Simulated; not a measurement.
## MoSe2: a vibration from a frozen displacement

Method: DFT PBE+D3(BJ), scalar-relativistic, plane waves, PAW. Settings: plane waves to 420 eV, k-mesh 12×12×2 (Γ-centred), Gaussian smearing 0.05 eV. No spin polarisation. Energies are free energies at this smearing, counted from the undisturbed cell; pressure is positive in compression.

Reference structure (relaxed at this level):

```xyz
6
Lattice="3.2762 0.0000 0.0000 -1.6381 2.8373 0.0000 0.0000 0.0000 12.7318" Properties=species:S:1:pos:R:3 pbc="T T T"
Mo    0.0000    1.8915    3.1829
Mo    1.6381    0.9458    9.5488
Se    0.0000    1.8915    7.8743
Se    1.6381    0.9458    1.5084
Se    0.0000    1.8915   11.2234
Se    1.6381    0.9458    4.8575
```

Atom 3 (Se) is moved by x along the Cartesian unit vector (-0.500, -0.866, 0.000); the cell and all other atoms stay fixed. The cell's volume is 118.35 Å³; the moved atoms weigh 78.971 u together and the others 428.813 u. Some rows repeat others by symmetry and weren't run.

| x (Å) | ΔE (meV/cell) | total force on the moved atoms along the move (eV/Å) | pressure (GPa) |
| --- | --- | --- | --- |
| -0.6000 | 1425.67 | 4.3463 | 4.2959 |
| -0.5000 | 1013.79 | 3.8579 | 3.0480 |
| -0.4000 | 659.34 | 3.2105 | 1.9870 |
| -0.3000 | 374.85 | 2.4673 | 1.1393 |
| -0.2000 | 167.71 | 1.6687 | 0.5229 |
| -0.1000 | 42.08 | 0.8406 | 0.1490 |
| 0.0000 | 0.00 | 0.0000 | 0.0238 |
| 0.1000 | 42.08 | -0.8406 | 0.1490 |
| 0.2000 | 167.71 | -1.6687 | 0.5229 |
| 0.3000 | 374.85 | -2.4673 | 1.1393 |
| 0.4000 | 659.34 | -3.2105 | 1.9870 |
| 0.5000 | 1013.79 | -3.8579 | 3.0480 |
| 0.6000 | 1425.67 | -4.3463 | 4.2959 |

Problem. What frequency belongs to this motion?

Solution. The force constant is k = −dF/dx = 8.406 eV/Å², from the parabola through x = -0.1000, 0 and 0.1000. In every cell the moved atoms swing against the rest, so the mass is μ = m₁m₂/(m₁ + m₂) = 66.689 u, and ν̃ = 521.5 cm⁻¹ × √(|k|/μ) = 185 cm⁻¹. The pattern needn't be a normal mode: ν̃² is then a weighted mean of the squared nonzero frequencies at the zone centre of this cell, taken without macroscopic field, so it lies between the lowest and the highest of them.

Problem. How far does the harmonic law reach?

Solution. At x = -0.600 Å, kx²/2 = 1513.07 meV against the computed 1425.67 meV (-5.8 %): the well is still close to harmonic there.

Problem. The pressure changes with x². What does that say about the frequency under compression?

Solution. With E = k(V)x²/2, k ∝ V^(−2γ) and x scaling with the cell as V^(1/3), P − P0 = −∂E/∂V = (2γ − 2/3) ΔE/V. At x = 0.2000 Å, V(P − P0) = 118.35 × 0.49902 / 160.2 eV = 368.61 meV and ΔE = 167.71 meV, so γ = 1/3 + V(P − P0)/(2ΔE) = 1.43. This is the Grüneisen parameter of the motion under uniform scaling of the cell: shrinking the cell evenly by 1 % in volume raises the frequency by about 1.43 %.

Cost: 7 runs of about 3.1 core-minutes in all, on AMD EPYC 9R45 (Zen 5) (shared hosts).

The restoring force comes mainly from the covalent Mo–Se bonds, built from Mo d and Se p states; the van der Waals contact between layers should add little. The selenium moves at right angles to a mirror plane, so one Mo–Se bond shortens as its mirror partner lengthens. The well is therefore even by symmetry, and its near-harmonic shape doesn't rule out cubic anharmonicity along other in-plane directions. The force grows less than linearly at large displacement, probably because the stretched bond weakens and the bond directions turn.

Moving one selenium alone mixes interlayer shear, the opposed motion of the two selenium planes in a layer, and the stiffer motion of molybdenum against selenium. The 185 cm⁻¹ thus shouldn't be assigned to a single Raman or infrared line.

The positive Grüneisen parameter fits bonds that stiffen as they shorten. Under real hydrostatic pressure the soft interlayer gap takes up much of the compression, so the bond-dominated vibrations should stiffen less per unit of volume lost than uniform scaling suggests.
